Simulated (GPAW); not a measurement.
The system is NbRu3.

```
CELL_PARAMETERS angstrom
3.88511 0.00000 0.00000
0.00000 3.88511 0.00000
0.00000 0.00000 3.88511
ATOMIC_POSITIONS crystal
Ru 0.50000 0.00000 0.50000
Ru 0.50000 0.50000 0.00000
Ru 0.00000 0.50000 0.50000
Nb 0.00000 0.00000 0.00000
```

The cell comes from a database or a generator and needn't be the stable form of this composition.

Base run:

```yaml
Program: GPAW 26.7.0
Functional: PBEsol
Potentials_or_basis: PAW data sets generated in the run's folder for this functional
Cutoff: 600 eV
Basis: pw
k_mesh: 7 × 7 × 7
Occupations: fermi-dirac, width 0.05 eV
Spin: no spin polarisation
```

Its results: pressure -8.1 GPa.

The run is repeated on the same cell with these changes: functional from PBEsol to LDA; potentials or basis from PAW data sets generated in the run's folder for this functional to the program's PAW data sets (release 1.2.1) made for this functional. What comes out?

Pressure -14.0 GPa.

Not every run made on this cell is shown here.

Wall-clock times with 4 atoms in the input: PBEsol single point, 53 s on one thread of Intel Xeon Platinum 8259CL (Skylake/Cascade Lake); LDA band structure, 3.1 min on one thread of Arm Neoverse V1. This isn't a like-for-like benchmark. The hosts were shared, so the times are rough.
